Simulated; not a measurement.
# BW (Cmcm) in the unnamed code: settings compared

Aim: see how the results for BW move with the level of theory and the settings. Levels: HSE06, PBE0. Tasks: relaxation of cell and atoms, single point.

All numbers are computed with the unnamed code; they aren't measurements. Logs are shortened: lines on timing, memory, paths and dates and some standing lists are left out, and cuts for length are marked.

## (1) The crystal as given

The structure is orthorhombic, space group Cmcm (No. 63). The conventional cell has a = 3.162 Å, b = 8.482 Å, c = 3.095 Å, α = 90.00°, β = 90.00°, γ = 90.00°. W (site symmetry m2m) is surrounded by 7 B at 2.32 to 2.50 Å. B (site symmetry m2m) is surrounded by 2 B at 1.86 Å.

The cell comes from a database or a generator and needn't be the stable form of this composition.

## (2) Relaxation of cell and atoms, HSE06

input

```
crystal:
  lattice:
    - [1.58090606, -4.24111568, 0.0]
    - [1.58090606, 4.24111568, 0.0]
    - [0.0, 0.0, 3.0951265]
  atoms:
    - { symbol: W, position: [0.14461477, 0.85538523, 0.25] }
    - { symbol: W, position: [0.85538523, 0.14461477, 0.75] }
    - { symbol: B, position: [0.43897816, 0.56102184, 0.25] }
    - { symbol: B, position: [0.56102184, 0.43897816, 0.75] }
hamiltonian:
  xc: hse06
  pseudopotentials: { kind: paw }
kpoints:
  mp_grid: { grid: [6, 6, 6] }
scf:
  occupations: { method: fermi_dirac, width: 0.05 }
output:
  forces: true
  stress: true
  eigenvalues: true
relax:
  f_tol: 0.01
  max_steps: 40
  cell: { stress_tol: 0.05 }
```

Potentials or basis: unnamed-code PAW.

The program printed:

```text
GPUs: using 1 of 1 available (devices: 1).
Engine: dft, x86_64-unknown-linux-gnu
Pseudopotentials: kind: paw
Pseudopotential: W, paw, valence charge 14, recommended cutoff 420 eV (normal), W.paw
Pseudopotential: B, paw, valence charge 3, recommended cutoff 420 eV (normal), B.paw
Functional definition: HSE06
  parameter a = 0.25
  parameter omega = 0.11/bohr
  exchange = pbe_x - a*pbe_x_sr(omega) + a*exact_x_sr(omega)
  correlation = pbe_c
device memory: the entry about to start is reckoned to put 1.1 GiB on a device that reports 15.8 GiB free
GPU FFT provider: cuFFT
GPU libraries: cuBLAS 13.8.2, cuFFT 12.4.0, cuSOLVER 12.3.4
Crystal: 4 atoms, lattice volume = 41.504 Å³
Basis set: ecut = 420 eV, 813 PW (Γ), exchange–correlation on 64×64×48 points (8 copies of the dense FFT grid, shifted against one another)
Bands: 21, of which v1, the nominal top of the filled ones, is band 17 counted from 1 (16 counted from 0)
Symmetry: 8 space group operations
Space group: Cmcm (ITA 63), of the structure as read, at distance tolerance 3.5e-5 Å
k-points: 52 of 216
Non-local potential: W, projectors of the file, l = 0: 3, l = 1: 2, l = 2: 2, l = 3: 1
Non-local potential: B, projectors of the file, l = 0: 2, l = 1: 2, l = 2: 1
PAW form: soft (Blöchl's): semilocal exchange-correlation on the pseudo side does not see the compensation charge
PAW frozen core: W, regenerated for the run's functional, and the local potential with it (the file was generated under x = pbe(κ = 0.804, μ = 0.2195149727645171), c = pbe(β = 0.06672455060314922))
PAW frozen core: B, regenerated for the run's functional, and the local potential with it (the file was generated under x = pbe(κ = 0.804, μ = 0.2195149727645171), c = pbe(β = 0.06672455060314922))
PAW one-centre angular grid: W, 590 points (default); XC on 64 Gauss nodes
PAW one-centre angular grid: B, 110 points (default); XC on 64 Gauss nodes
Initial density: superposition of atomic densities (neutral atoms: chi_scale 0, normalization atom), corrected by the library's trained network
Initial wavefunctions: pseudopotential atomic-orbital guess
GPU buffer pool allocated for 24576 grid points (all kernels)
GPU transforms: local potential and band sums: pruned to the plane-wave sphere, on 32×32×24
Functional: x = pbe(κ = 0.804, μ = 0.2195149727645171), c = pbe(β = 0.06672455060314922), warm-up for x = pbe(κ = 0.804, μ = 0.2195149727645171) + 0.25 (exact − pbe) at short range (hse, ω = 0.20786987370883472 Å⁻¹), c = pbe(β = 0.06672455060314922); HSE06 as pw.x's `hse` composes it (authors' and Libxc's form: `xc: wpbeh`)
SCF iter   1: F=—  HF=-21082.906004 eV  |F-HF|=—  |Δ(HF+E_count)|=         —  Δρ=5.68e-3  dr2=8.21e-3  ethr=1.77e-3  ⟨swp⟩=4.7  Hψ=4331  notcnv=0
preconditioner: auto → Kerker (q_TF=auto, 2.639 Å⁻¹)  [metal: Δε(μ)=0.010 eV  Ē_g=7.578 eV  σ=0.050 eV  W_gap=0.05  n_scr=12 (ndim 8)  ℏωp=24.5 eV  f_vac=0.000  D(μ)=2.00/eV (n_scr^D=20)]
SCF iter   2: F=—  HF=-21082.903810 eV  |F-HF|=—  |Δ(HF+E_count)|=   2.19e-3  Δρ=3.02e-3  dr2=2.18e-3  ethr=2.42e-5  ⟨swp⟩=3.0  Hψ=2421  notcnv=0
iter 3 solved again at ethr=3.12e-7 eV; its pass at ethr=6.42e-6 eV (dr2=1.06e-4 eV) is discarded
[... 302 lines left out ...]
basis re-selected at this cell: Δ(F+E_penalty+E_count) = +3.593e-4 eV, ΔP = -0.007 GPa vs the last step (what re-selecting the basis moved, of the pressure what is left beyond the Pulay correction that the steps carried, after the strain that the cell walked since its last selection, with what the two solves' SCF thresholds leave and, on support functions, any second-order correction that the steps lacked; it is no measure of the basis error at this ecutwfc). This SCF's stress stands 1.60e-2 GPa from its target on what of the cell is left free (relax.cell.stress_tol is 5.00e-2 GPa) and its largest allowed force component is 1.24e-4 eV/Å (relax.f_tol is 1.00e-2 eV/Å): within both
hybrid SCF converged: 2 outer / 7 inner (+0 warm-up), last move |dexx| = 3.24e-12 eV, tail = 5.25e-12 eV
Stability not checked: this state was not tested for a lower state beside it, because the functional holds exact exchange (a hybrid, or Hartree-Fock), whose exchange loop this test does not read (fock_operator; see scf.lower_state_search)
Free energy (F): -21085.062838 eV
Frozen-core exchange: fock
Harris-Foulkes:  -21085.062838 eV  (|F-HF|=7.28e-12)
Internal energy: -21085.055686 eV  (E = F + TS)
E sigma→0 (E₀):  -21085.059262 eV
Entropy (-TS):   -0.007152 eV (-1.788 meV/atom)
Fermi energy:    22.072388 eV
--- Per-component energies (eV) ---
  E_band       = -180.385544
  E_kinetic    = 1005.318686
  E_local      = -1263.724327  (includes V_loc(G=0)·N_el)
  E_nonlocal   = 23.676946
  E_hartree    = 466.023624
  E_xc         = -480.520541
  E_vxc        = -444.930442  (∫ρ·V_xc dr)
  E_exx        = -92.444236  (= α·E_x^exact, valence–valence)
  E_paw        = -17312.351577  (= ΣΔE_a)
  E_vpaw       = -247.885041  (= ΣTr[D̂ρ^β])
  E_aug_tail   = -0.000125  (compensation charges beyond the density's cutoff)
  E_ewald      = -3425.163348
  E_core_change = -5.870790  (= ΣΔE_core)
  E_smearing   = -0.007152  (= −TS)
  E_closure    = 0.000000  (closes the sum)
  Σ components = -21085.062838   (vs F -21085.062838, Δ=0.00e0)
--- Forces (eV/Å), atoms counted from 1 ---
  atom   1  W      0.00000000     0.00012384     0.00000000
  atom   2  W      0.00000000    -0.00012384     0.00000000
  atom   3  B      0.00000000     0.00009488     0.00000000
  atom   4  B      0.00000000    -0.00009488     0.00000000
  max |Σ_I F_I| component: 0.00e0 eV/Å
--- Stress (GPa, compression-positive) ---
       -0.004579       0.000000       0.000000
        0.000000      -0.015966       0.000000
        0.000000       0.000000      -0.002437
  P = ⅓ Tr σ = -0.0077 GPa (-0.077 kbar)
--- Band table (eV; the first three rows and the last of 52) ---
  k-point 0: bands = ["-56.6396", "-56.5079", "-20.0400", "-19.5851", "-19.5459", "-19.2951", "-19.1080", "-19.0682", "5.8789", "11.6537", "15.7236", "16.1579", "16.5865", "16.6531", "18.7464", "20.3460", "20.9656", "21.8863", "23.2608", "23.6934", "24.5789"]
  k-point 1: bands = ["-56.6270", "-56.5129", "-19.9729", "-19.6539", "-19.5186", "-19.3022", "-19.2345", "-19.1201", "6.4021", "12.1248", "14.5211", "16.2160", "16.5265", "17.1099", "18.1584", "19.0300", "21.1296", "22.5418", "23.2970", "23.8812", "24.5510"]
  k-point 2: bands = ["-56.5954", "-56.5294", "-19.8097", "-19.7678", "-19.4846", "-19.4522", "-19.3279", "-19.2710", "7.8123", "11.9896", "13.6664", "15.7526", "16.6543", "17.0968", "17.2673", "17.4070", "22.5937", "23.8600", "23.9586", "24.5799", "25.2171"]
  k-point 51: bands = ["-56.5586", "-56.5586", "-20.1022", "-20.1022", "-19.3805", "-19.3805", "-19.1270", "-19.1270", "9.9118", "9.9118", "14.9831", "14.9831", "17.3725", "17.3725", "18.2113", "18.2113", "20.6869", "20.6869", "22.1723", "22.1723", "25.1089"]
--- Relaxed structure (6 steps of the walk, 6 accepted, 1 SCFs on fresh bases) ---
  F+E_penalty+E_count = -21085.06283793 eV   max|allowed force component| = 1.238e-4 eV/Å   (the final SCF, on the basis selected at the relaxed cell)
  cell:  # Å, volume = 41.1146 Å³
    - [1.572380596497855, -4.219903228061765, 0.0]
    - [1.572380596497855, 4.219903228061765, 0.0]
    - [0.0, 0.0, 3.098176938733325]
  atoms:
    - { symbol: W, position: [0.14429682303702424, 0.8557031769629757, 0.25] }
    - { symbol: W, position: [0.8557031769629757, 0.14429682303702424, 0.75] }
    - { symbol: B, position: [0.43822711665621217, 0.5617728833437878, 0.25] }
    - { symbol: B, position: [0.5617728833437878, 0.43822711665621217, 0.75] }
```

It took 3 min on 1 × NVIDIA H100 80GB HBM3 with 2 threads of AMD EPYC 7R13 (Zen 3), shared host; peak memory 2.8 GiB.

What came out:

```
Free energy                            : -21085.0628 eV
Relaxed volume                         : 10.28 Å³/atom
Relaxed cell                           : a = 4.503 Å, b = 4.503 Å, c = 3.098 Å, α = 90.00°, β = 90.00°, γ = 139.13°
Space group after relaxing (to 0.05 Å) : Cmcm (No. 63)
Energy gained by relaxing              : 1.6 meV/atom
Ionic steps                            : 7
Pressure after relaxing                : 0.0 GPa
Band gap on the k mesh                 : none (metal or under the smearing width)
```

Step by step:
```tsv
step	energy change (eV)	largest force (eV/Å)	volume (Å³)
1	0.0000	0.0919	41.50
2	-0.0019	0.1355	40.74
3	-0.0065	0.0322	41.11
4	-0.0066	0.0203	41.12
5	-0.0066	0.0065	41.12
6	-0.0066	0.0002	41.11
7	-0.0062	0.0001	41.11
```

Final structure:
```yaml
crystal:
  lattice:
    - [1.57238, -4.21990, 0.00000]
    - [1.57238, 4.21990, 0.00000]
    - [0.00000, 0.00000, 3.09818]
  atoms:
    - { symbol: W, position: [0.14430, 0.85570, 0.25000] }
    - { symbol: W, position: [0.85570, 0.14430, 0.75000] }
    - { symbol: B, position: [0.43823, 0.56177, 0.25000] }
    - { symbol: B, position: [0.56177, 0.43823, 0.75000] }
```

Levels at points of the mesh, in eV from the Fermi level:
```tsv
k point	band 14	band 15	band 16	band 17	band 18	band 19	band 20	band 21
(0.00, 0.00, 0.00)	-5.42	-3.33	-1.73	-1.11	-0.19	1.19	1.62	2.51
(0.00, 0.00, -0.50)	-6.12	-4.63	-4.63	2.48	2.48	2.92	2.92	3.99
(0.00, -0.50, 0.00)	-5.20	-3.86	-3.00	-0.76	-0.29	1.54	2.03	3.09
(0.00, -0.50, -0.50)	-6.15	-3.98	-3.98	2.82	2.82	3.34	3.34	6.32
(-0.50, -0.50, 0.00)	-5.54	-4.21	-0.96	-0.46	0.81	1.01	2.29	2.32
(-0.50, -0.50, -0.50)	-4.70	-3.86	-3.86	-1.39	-1.39	0.10	0.10	3.04
```

Caveat: the plane-wave basis is chosen anew once the cell has moved, so the energies of steps on either side of that aren't comparable; the PAW data sets come from PBE, with cores solved anew for the run's functional, which leaves a small shift of forces and pressure. Spin-orbit coupling is left out, which matters for the levels of W.

[end of part 1 of 2]
